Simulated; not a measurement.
Input of a run:

input.yaml

```yaml
crystal:
  lattice:
    - [1.58090606, -4.24111568, 0.0]
    - [1.58090606, 4.24111568, 0.0]
    - [0.0, 0.0, 3.0951265]
  atoms:
    - { symbol: W, position: [0.14461477, 0.85538523, 0.25] }
    - { symbol: W, position: [0.85538523, 0.14461477, 0.75] }
    - { symbol: B, position: [0.43897816, 0.56102184, 0.25] }
    - { symbol: B, position: [0.56102184, 0.43897816, 0.75] }
hamiltonian:
  xc: r2scan
  pseudopotentials: { kind: paw_fr }
magnetization:
  noncollinear: true
  spin_orbit: true
kpoints:
  mp_grid: { grid: [9, 9, 9] }
  band_path:
    path:
      - [[0.0, 0.0, 0.0], [0.2847369673, 0.2847369673, 0.0], [0.0, 0.5, 0.0], [0.0, 0.5, 0.5], [0.2847369673, 0.2847369673, 0.5], [0.0, 0.0, 0.5], [0.0, 0.0, 0.0], [-0.5, 0.5, 0.0], [-0.2847369673, 0.7152630327, 0.0], [-0.2847369673, 0.7152630327, 0.5], [-0.5, 0.5, 0.5], [-0.5, 0.5, 0.0]]
      - [[0.0, 0.0, 0.5], [-0.5, 0.5, 0.5]]
    npoints: 14
scf:
  occupations: { method: fermi_dirac, width: 0.05 }
  n_extra_bands: 10
output:
  forces: true
  stress: true
  eigenvalues: true
  fatbands: false
```

Potentials or basis: built-in PAW.

Command:

```console
$ dft run input.yaml --threads 2 --pin off --max-ram 5632MiB --backend cpu --events-out ev --progress --plain --runs-dir out
```

Question: Estimate the largest force.

Answer: 0.071 eV/Å.

Question: Predict the band gap on the k mesh.

Answer: None (metal or under the smearing width).

Question: What does it give for the pressure?

Answer: -1.5 GPa.

Stress tensor (GPa, compression positive):
```
-1.22  0.00  0.00
 0.00 -1.52  0.00
 0.00  0.00 -1.67
```

Caveat: the PAW data sets come from PBE, with cores solved anew for the run's functional, which leaves a small shift of forces and pressure.

Cost: a run of the r2SCAN band structure with spin-orbit coupling behind this (4 atoms in its input) took 1.7 min (wall time) on 2 threads of Arm Neoverse V1, with a peak memory of 0.83 GiB. The host was shared, and the program was a development build.
